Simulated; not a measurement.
How much do the gradients of SnI4 depend on the method?

Cell: a COD entry, ions relaxed with PBE at fixed cell.

Space group Pa-3 (No. 205); a = 12.2600 Å.

| site | Wyckoff | site symmetry | x | y | z |
| --- | --- | --- | --- | --- | --- |
| Sn | 8c | .3. | 0.1292 | 0.1292 | 0.1292 |
| I9 | 8c | .3. | 0.2565 | 0.2565 | 0.2565 |
| I17 | 24d | 1 | 0.0051 | 0.9991 | 0.2577 |

One atom of each set is listed.

First run. Level of theory: DFT, PBE, plane waves and PAW, scalar-relativistic, 420 eV cutoff, Γ-centred 3×3×3 k-points, Fermi–Dirac smearing 0.02 eV.

```
site  V_zz (10²¹ V/m²)     η
  Sn             -0.43  0.00
  I9              86.7  0.00
 I17              84.9  0.01
```

Second run. The same atoms and settings, except that the functional is LDA.

(1) What does the second run give?

## Answers

(1) 

```tsv
site	V_zz	η	change of V_zz
Sn	-0.42	0.00	+0.01
I9	87.1	0.00	+0.43
I17	85.2	0.01	+0.26
```

The largest change of V_zz is on I9, from 86.7 to 87.1.

Without spin–orbit coupling the gradients at and beside I can be off by some per cent, at some sites by more.

Run times: of two timed runs behind this (inputs of 40 atoms), the shorter took 2.1 min of wall time and the longer 7.2 min, on 4 threads of Arm Neoverse V1. Launch command: `dft run input.yaml --threads 4 --pin off --max-ram 8192MiB --backend cpu --events-out ev --progress --plain --runs-dir out`. The hosts were shared, and the program was a development build.
